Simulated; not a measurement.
**FeSe2: predicting SCF behaviour**

The cell (6 atoms) is FeSe2 as a measured crystal structure (space group Pnnm). Source: COD entry 9017436, which need not be the ambient phase.

```xyz
6
Lattice="4.7885 0.0000 0.0000 0.0000 5.7782 0.0000 0.0000 0.0000 3.5821" Properties=species:S:1:pos:R:3 pbc="T T T"
Fe    0.0000    0.0000    0.0000
Fe    2.3942    2.8891    1.7911
Se    1.0286    2.1333    0.0000
Se    3.7599    3.6449    0.0000
Se    3.4228    0.7558    1.7911
Se    1.3657    5.0224    1.7911
```

Atoms are numbered from 1 in the order listed.

These are results of DFT, PBE, PAW, plane waves, scalar-relativistic, not measurements.

```json
{
 "Plane-wave cutoff": "420 eV",
 "k-point mesh": "5×4×6 (Γ-centred)",
 "Occupations": "Fermi–Dirac smearing, 0.02 eV",
 "Spin": "collinear, starting moments Fe1 4.00, Fe2 4.00 μB"
}
```

The starting density is a sum of atomic densities. β is the mixing step of the charge; the magnetisation has a step of its own, which the program sets unless it is named.

Gaps of semilocal functionals run low against measured ones. Only one magnetic start was run, with no search, so the state need not be the lowest.

Default run: converged in 20 iterations, non-magnetic, a gap of 0.36 eV on the k-mesh. The search for lower states is off, and runs that name a mixer don't switch to direct minimisation.

Question: What happens with linear mixing, β 0.9, no preconditioner (limit 80 iterations)?

Answer: Cut off at the time limit after 34 iterations. The run falls into a cycle of 2 steps and the residual stays around 4e+04 eV: the moment flips between about 0.00 and 4.00 μB, as each step overshoots and the next one undoes it.

Question: Change to Broyden, β 0.1, history 8, no preconditioner (limit 80 iterations). Does it converge, and to what?

Answer: Converged in 51 iterations: the same free energy.

Question: What happens with cold smearing, width 2.0 eV (limit 80 iterations)?

Answer: Converged in 30 iterations: free energy shifted by +180 meV/atom, zero-width estimate shifted by +142 meV/atom, so these numbers say nothing of the material, forces change by up to 0.313 eV/Å, pressure 4.8 GPa against 0.8.

Question: Change to Anderson, β 0.02, history 12, no preconditioner (limit 80 iterations). Does it converge, and to what?

Answer: Converged in 73 iterations: the same free energy.

Question: Rank these settings by the iterations they needed, fewest first.
A. Anderson, β 0.02, history 12, no preconditioner
B. Broyden, β 0.3, preconditioner Kerker
C. Broyden, β 0.3, history 4, no preconditioner
D. Broyden, β 0.5, history 3, no preconditioner
E. default SCF settings

Answer: E (20), B (25), D (28), C (30), A (73).

The run was started with:
```sh
dft run input.yaml --threads 2 --pin off --max-ram 5120MiB --backend cpu --events-out ev --progress --plain --runs-dir out
```

Machine: 2 threads of Intel(R) Xeon(R) Processor @ 2.50GHz (Skylake/Cascade Lake) (shared host).

Question: About how long does the default run take there, and how much memory does it need?

Answer: 71 s, 0.63 GiB (20 iterations, 36 k-points after symmetry).
